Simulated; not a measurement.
Space group I4/mmm (No. 139). a = 5.021 Å, b = 5.021 Å, c = 3.071 Å, α = 90.00°, β = 90.00°, γ = 90.00°
| atom | site | symmetry | x | y | z |
| --- | --- | --- | --- | --- | --- |
| H | 2a | 4/mmm | 0.0000 | 0.0000 | 0.0000 |
| Cl | 2b | 4/mmm | 0.0000 | 0.0000 | 0.5000 |

Equation of state of this HCl structure (not necessarily the ground state), with shape and atoms relaxed at each volume where symmetry leaves them free. The calculation used DFT PBE+D3(BJ), scalar-relativistic, plane waves, PAW.

Settings: cutoff 420 eV, Γ-centred mesh 10×10×10 on the computed 2-atom cell, Gaussian smearing of 0.02 eV; no spin polarisation.

```tsv
V (Å³/atom)	E − E(largest V) (meV/atom)	P (GPa)	gap on mesh (eV)
17.034	3.94	0.97	2.39
17.614	1.08	0.65	2.49
18.195	-0.72	0.39	2.57
18.776	-1.70	0.18	2.63
19.357	-2.02	0.01	2.67
19.937	-1.83	-0.10	2.72
20.518	-1.24	-0.20	2.76
21.292	0.00	-0.29	2.79
```

**Question.** Fit a third-order Birch–Murnaghan equation to E(V).

**Answer.** V0 = 19.41 Å³/atom, B0 = 5 GPa, B0' = 7.3.

Cost: 8 runs of about 2.2 core-minutes in all, on Arm Neoverse V1 (shared hosts).